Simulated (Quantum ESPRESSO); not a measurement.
FeSi2 (Linzhiite) in Quantum ESPRESSO: convergence with number of bands

Input of the first run (number of bands 18); the others differ in this setting and in those tied to it:

pw.in

```
&CONTROL
  calculation = 'scf'
  prefix = 'pwscf'
  outdir = './tmp'
  pseudo_dir = './pseudo'
  tprnfor = .true.
  tstress = .true.
  disk_io = 'nowf'
/
&SYSTEM
  ibrav = 0
  nat = 3
  ntyp = 2
  ecutwfc = 70
  nbnd = 18
  occupations = 'smearing'
  smearing = 'gaussian'
  degauss = 0.00999582
  nspin = 2
  starting_magnetization(1) = 0.1875
  starting_magnetization(2) = 0
/
&ELECTRONS
  conv_thr = 6d-10
  electron_maxstep = 120
  mixing_beta = 0.3
/
ATOMIC_SPECIES
Fe    55.8450 26_Fe_16_2.0_2.5_pbe_n_v1.0.upf
Si    28.0850 14_Si_4_1.9_1.9_pbe_n_v1.0.upf
CELL_PARAMETERS angstrom
   2.6840000000    0.0000000000    0.0000000000
   0.0000000000    2.6840000000    0.0000000000
   0.0000000000    0.0000000000    5.1280000000
ATOMIC_POSITIONS crystal
Fe     0.0000000000    0.0000000000    0.0000000000
Si     0.5000000000    0.5000000000    0.7300000000
Si     0.5000000000    0.5000000000    0.2700000000
K_POINTS automatic
10 10 5 0 0 0
```

Potentials or basis: SPMS 1.0 PBE.

The run is started by

```bash
$ OMP_NUM_THREADS=1 pw.x -in pw.in > pw.out
```

Hardware: 1 thread of Arm Neoverse V1, with other jobs on the host.

```tsv
number of bands	energy less the tightest run, at zero smearing (meV/atom)	SCF cycles	CPU time (s)	peak memory (GiB)
18	0.00	19	150	0.13
19	0.00	19	160	0.14
20	0.00	19	160	0.14
22	0.00	17	160	0.16
26	0.00	18	200	0.17
34	0.00	19	270	0.2
```

Against the tightest run, the energy stays within 1 meV/atom from 18 on. The tightest run that finished is the yardstick and may itself not be fully converged.

Quantum ESPRESSO was version 7.5.
